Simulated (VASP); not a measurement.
SmAs under changes of volume

One of the cells (26.466 Å³/atom); the others are scaled copies at fixed shape and fractional positions:

```
CELL_PARAMETERS angstrom
0.00000 2.98011 2.98011
2.98011 0.00000 2.98011
2.98011 2.98011 0.00000
ATOMIC_POSITIONS crystal
Sm 0.00000 0.00000 0.00000
As 0.50000 0.50000 0.50000
```

- Program: VASP 6.6.1
- Functional: PBE
- Potentials or basis: VASP PAW PBE potentials, release 64 (Sm, As)
- Cutoff: 520 eV
- k mesh: 8 × 8 × 8
- Occupations: fermi-dirac, width 0.05 eV
- Spin: collinear spin, ferromagnetic start
- Starting moments: [5.0, 0.0] μB

```tsv
volume (Å³/atom)	energy over the lowest point (meV/atom)	pressure (GPa)	moment (μB per cell)
24.391	82.87	8.1	5.20
24.910	59.56	6.3	5.19
25.429	?	?	?
26.466	19.43	2.1	5.19
26.985	14.53	0.9	5.19
27.504	0.00	-0.2	5.22
```

Question: What does the run at 25.429 Å³/atom give?

Answer: Energy over the lowest point 41.54 meV/atom; pressure 4.8 GPa; moment 5.19 μB per cell.

The energies don't lie on one smooth curve, so no fit is given. The run at 27.504 Å³/atom lies farthest off, from a change of basis, grid or state.

Energies are extrapolated to zero smearing.

Caveats: the magnetic or orbital state may not be the lowest; without U or exact exchange the f levels are misplaced, which can close gaps and shift moments and volumes.

Timing: 6 timed runs behind this (PBE equation of state; inputs of 2 atoms) needed 72 to 95 s of wall time each (median 81 s), on one MPI rank of Intel Xeon 6975P-C (Granite Rapids). Launch command: `mpirun -np 1 vasp_std > vasp.out`. The hosts were shared with other jobs.
